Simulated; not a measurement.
Write the native input for the program that does the following.

```yaml
Task: band structure
Functional: PBEsol
Potentials_or_basis: built-in PAW
Cutoff: "420 eV (not typed: the program's choice for these potentials)"
k_mesh: 5 × 7 × 3
Occupations: fermi-dirac, width 0.05 eV
Spin: no spin polarisation
Hubbard_terms: Zr d U = 6 eV
Path: "[[\"G\", \"Y\", \"H\", \"C\", \"E\", \"M1\", \"A\", \"X\", \"H1\"], [\"M\", \"D\", \"Z\"], [\"Y\", \"D\"]]"
Points_for_each_segment_of_the_path: 10
Hubbard_projectors: ortho-atomic (the default)
Double_counting: fll (the default)
```

The system is ZrSe3.

```xyz
8
Lattice="5.4109 0.0000 0.0000 0.0000 3.7488 0.0000 -1.2294 0.0000 9.3636" Properties=species:S:1:pos:R:3 pbc="T T T"
Zr    3.4459    2.8116    3.2211
Zr    0.7356    0.9372    6.1425
Se   -0.4156    2.8116    7.7812
Se    4.5971    0.9372    1.5825
Se    1.9280    2.8116    7.7344
Se    2.2535    0.9372    1.6293
Se    0.7395    2.8116    4.1762
Se    3.4420    0.9372    5.1875
```

One way to write it, as run:

input.yaml

```yaml
crystal:
  lattice:
    - [5.4109, 0.0, 0.0]
    - [0.0, 3.7488, 0.0]
    - [-1.2294209091, 0.0, 9.3636349901]
  atoms:
    - { symbol: Zr, position: [0.715, 0.75, 0.344] }
    - { symbol: Zr, position: [0.285, 0.25, 0.656] }
    - { symbol: Se, position: [0.112, 0.75, 0.831] }
    - { symbol: Se, position: [0.888, 0.25, 0.169] }
    - { symbol: Se, position: [0.544, 0.75, 0.826] }
    - { symbol: Se, position: [0.456, 0.25, 0.174] }
    - { symbol: Se, position: [0.238, 0.75, 0.446] }
    - { symbol: Se, position: [0.762, 0.25, 0.554] }
hamiltonian:
  xc: pbesol
  pseudopotentials: { kind: paw }
  hubbard: { sites: [{ species: Zr, l: d, u_eff: 6.0 }] }
kpoints:
  mp_grid: { grid: [5, 7, 3] }
  band_path:
    path:
      - [[0.0, 0.0, 0.0], [0.0, 0.0, 0.5], [-0.4706835367, 0.0, 0.6069449041], [-0.5, 0.0, 0.5], [-0.5, 0.5, 0.5], [-0.5293164633, 0.5, 0.3930550959], [-0.5, 0.5, 0.0], [-0.5, 0.0, 0.0], [-0.5293164633, 0.0, 0.3930550959]]
      - [[-0.4706835367, 0.5, 0.6069449041], [0.0, 0.5, 0.5], [0.0, 0.5, 0.0]]
      - [[0.0, 0.0, 0.5], [0.0, 0.5, 0.5]]
    npoints: 10
scf:
  occupations: { method: fermi_dirac, width: 0.05 }
  n_extra_bands: 20
output:
  forces: true
  stress: true
  eigenvalues: true
  fatbands: false
  write_density: true
  write_potential: true
  elf: true
  volumetric_format: npy
```

Potentials or basis: built-in PAW.

Launch:

```sh
$ dft run input.yaml --threads 4 --pin off --max-ram 11264MiB --backend cpu --events-out ev --progress --plain --runs-dir out
```

Results of the run:

- Pressure: 3.4 GPa
- Largest force: 0.528 eV/Å
- Band gap on the k mesh: 0.75 eV, indirect (least direct gap 1.00 eV)
- Band gap along the path: 0.48 eV, indirect (least direct gap 0.76 eV)

Caveat: the k mesh misses the band edges, so the gap on the mesh is wider than the one along the path; this functional lacks dispersion, which binds the layers, so the pressure and a relaxed spacing across them are unreliable; the PAW data sets come from PBE, with cores solved anew for the run's functional, which leaves a small shift of forces and pressure.

Wall time 27 s on 4 threads of Arm Neoverse V1, with other jobs on the host, peak memory 1.9 GiB.
